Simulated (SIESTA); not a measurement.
## Cu3Pd under changes of volume

One of the cells (12.561 Å³/atom); the others are scaled copies at fixed shape and fractional positions:

```
Pd Cu
1.0
     3.69000    0.00000    0.00000
     0.00000    3.69000    0.00000
     0.00000    0.00000    3.69000
Pd Cu
1 3
Direct
  0.00000 0.00000 0.00000
  0.50000 0.50000 0.00000
  0.50000 0.00000 0.50000
  0.00000 0.50000 0.50000
```

| Item | Value |
| --- | --- |
| Program | SIESTA 5.4.2 |
| Functional | LDA |
| Potentials or basis | PseudoDojo 0.4 standard (LDA files) |
| Basis | DZP (energy shift 0.003 Ry; two zetas on semicore shells) |
| Grid cutoff | 800 Ry |
| Energy shift | 0.003 Ry |
| k mesh | 7 × 7 × 7 |
| Occupations | fermi-dirac, width 0.05 eV |
| Spin | no spin polarisation |

| volume (Å³/atom) | energy over the lowest point (meV/atom) | pressure (GPa) |
| --- | --- | --- |
| 11.807 | 0.00 | 0.1 |
| 12.058 | 2.99 | -3.8 |
| 12.310 | 11.97 | -7.5 |
| 12.561 | 26.18 | -10.5 |
| 12.812 | 44.83 | -13.2 |
| 13.063 | 67.63 | -15.7 |
| 13.315 | ? | ? |

What does the run at 13.315 Å³/atom give?

Energy over the lowest point 93.90 meV/atom; pressure -17.8 GPa.

Worked out: A Birch-Murnaghan fit of order 3 (a polynomial in V^(-2/3)) to the other rows has its minimum at 11.82 Å³/atom with B0 = V·E''(V) = 201 GPa and B' = 5.1. It gives 94.00 meV/atom at 13.315 Å³/atom, against the run's 93.90, and -dE/dV = -17.8 GPa, against -17.8.

Energies are extrapolated to zero smearing.

Caveats: short orbitals over semicore shells can move pressures by several GPa; the basis of atomic orbitals isn't converged, which shifts pressures, moduli and gaps.

Cost: 7 timed runs behind this (LDA single point; inputs of 4 atoms) took 93 s to 1.9 min of wall time each (median 1.7 min), on one thread of Arm Neoverse V1. Launch command of the longest: `siesta Cu3Pd.fdf > Cu3Pd.out 2>&1`. The hosts were shared with other jobs.
